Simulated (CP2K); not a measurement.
The system is PbO (Litharge).

```
Pb O
1.0
     3.99000    0.00000    0.00000
     0.00000    3.99000    0.00000
     0.00000    0.00000    5.01000
Pb O
2 2
Direct
  0.50000 0.00000 0.76000
  0.00000 0.50000 0.24000
  0.50000 0.50000 0.00000
  0.00000 0.00000 0.00000
```

Base run:

```yaml
Program: CP2K 2026.2
Functional: PBE
Potentials_or_basis: GTH_POTENTIALS Pb GTH-PBE-q4, O GTH-PBE-q6; DZVP-MOLOPT-SR-GTH basis
Density_cutoff: 8163 eV
k_mesh: 7 × 7 × 6
Occupations: fermi-dirac, width 0.05 eV
Spin: no spin polarisation
```

Its results: band gap on the k mesh 1.30 eV, indirect (least direct gap 2.14 eV); pressure 3.7 GPa; largest force 0.019 eV/Å.

Question: The run is repeated on the same cell with these changes: functional from PBE to r2SCAN; density cutoff from 8163 eV to 12245 eV; cutoff of the grids from 600 Ry to 900 Ry. What comes out?

Answer: Band gap on the k mesh 1.45 eV, indirect (least direct gap 2.48 eV); pressure 2.0 GPa; largest force 0.236 eV/Å.

Caveats: spin-orbit coupling is left out, which as a rule narrows the gap of such compounds by several tenths of an eV; the mesh misses the band edges, which the band path finds closer together; the basis of atomic orbitals isn't converged, which shifts pressures, moduli and gaps; the potentials were made for another functional, which shifts forces and pressure (some runs).

Wall time of the runs with 4 atoms in the input: PBE band structure, 20 s; r2SCAN band structure, 57 s. They ran on one thread of Arm Neoverse V2. Launch command: `OMP_NUM_THREADS=1 cp2k.psmp -i pbo_bands.inp -o pbo_bands.out`. This isn't a like-for-like benchmark. The hosts were shared, so the times are rough.
